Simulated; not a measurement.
## Migration of F in Si

Computed with DFT PBE, scalar-relativistic, plane waves, PAW. (420 eV cutoff, 2×2×2 k-mesh, shifted by half a step, Gaussian smearing of 0.02 eV, no spin polarisation)

Host crystal, relaxed:

```yaml
crystal:
  lattice:
    - [0.00000, 2.73505, 2.73505]
    - [2.73505, 0.00000, 2.73505]
    - [2.73505, 2.73505, 0.00000]
  atoms:
    - { symbol: Si, position: [0.25000, 0.25000, 0.25000] }
    - { symbol: Si, position: [0.00000, 0.00000, 0.00000] }
```

In a supercell of 32 host sites with charge -1, interstitial F hops to an equivalent place, moving 2.37 Å between the relaxed ends. Climbing-image nudged elastic band at fixed cell with images 0 (start) to 6 (end), the path measured over all atoms, converged to 0.05 eV/Å; the order of the saddle wasn't checked, and the small cell leaves errors of about a tenth of an eV.

Supercell rows in host cell vectors: -3 1 1; 1 1 -3; 1 -3 1. F was set at (0.125, 0.625, 0.625) of the host cell.

At the relaxed start F has 4 Si at 2.35 Å, 6 Si at 2.77 Å.

(1) How high is the barrier, and where does the atom pass?

## Answers

(1) 0.61 eV at image 3, where F has 4 Si at 2.32 Å, 2 Si at 2.33 Å.

Cost: 1 run of about 6.2 core-minutes, on AMD EPYC 9R14 (Zen 4) (shared hosts).